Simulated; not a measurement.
Hf3N2: do energies and stresses tell the same story?

The calculation used DFT PBE, scalar-relativistic, plane waves, PAW.

Settings: cutoff 420 eV, Γ-centred mesh 12×12×12 on the computed 5-atom cell, Gaussian smearing of 0.10 eV; no spin polarisation.

Relaxed cell: R-3m, a = 3.226 Å, b = 3.226 Å, c = 23.387 Å, α = 90.00°, β = 90.00°, γ = 120.00°, 5 atoms in the primitive cell. Whether it is the stable form of this composition wasn't checked.

Energies at zero smearing and pressures from the stress tensor, at volumes with shape and atoms relaxed:
```tsv
V (Å³/atom)	E − E(first) (meV/atom)	P (GPa)
12.362	0.00	34.34
12.784	-76.21	23.78
13.205	-126.56	14.65
13.627	-154.51	6.77
14.048	-163.19	0.00
14.469	-155.32	-5.81
14.891	-133.31	-10.78
15.453	-85.45	-16.28
```

Q: Check P = −dE/dV between neighbouring volumes, and get the bulk modulus from the pressures alone.

A: With 1 eV/Å³ = 160.2 GPa:
```
middle V (Å³/atom)  −ΔE/ΔV (GPa) mean P (GPa)
            12.573        28.973        29.062
            12.994        19.140        19.217
            13.416        10.625        10.712
            13.837         3.299         3.389
            14.259        -2.989        -2.902
            14.680        -8.370        -8.291
            15.172       -13.645       -13.530
```

The two differ by 0.12 GPa at most. The mean of two end pressures misses the average over a step by about ΔV² P″/12, up to 0.13 GPa here; with that taken off 0.04 GPa remains. The stress is the derivative of the free energy, not of the energy at zero smearing, and with free energies 0.00 GPa remains. Around V = 14.048 Å³/atom, the two neighbours give B = −V ΔP/ΔV = 14.048 × 12.58 / 0.843 = 209.7 GPa, against B0 = 208.4 GPa from the Birch–Murnaghan fit of the energies.

Spin–orbit coupling is left out, which can shift energies with elements as heavy as these.

Wall time of the runs with 5 atoms in the input, where recorded: PBE fixed-volume relaxation (7 runs), 89 s to 2.1 min each on one thread of Intel Xeon 6975P-C (Granite Rapids); PBE cell relaxation, 2.3 min on 2 threads of AMD EPYC 7R43 (Zen 3); PBE single point, 3.8 min on one thread of Intel Xeon Platinum 8259CL (Skylake/Cascade Lake). Launch command of the longest: `dft run input.yaml --threads 1 --pin off --max-ram 2560MiB --backend cpu --events-out ev --progress --plain --runs-dir out`. Each time covers all that its run computed. The hosts were shared with other jobs. The program was a development build.
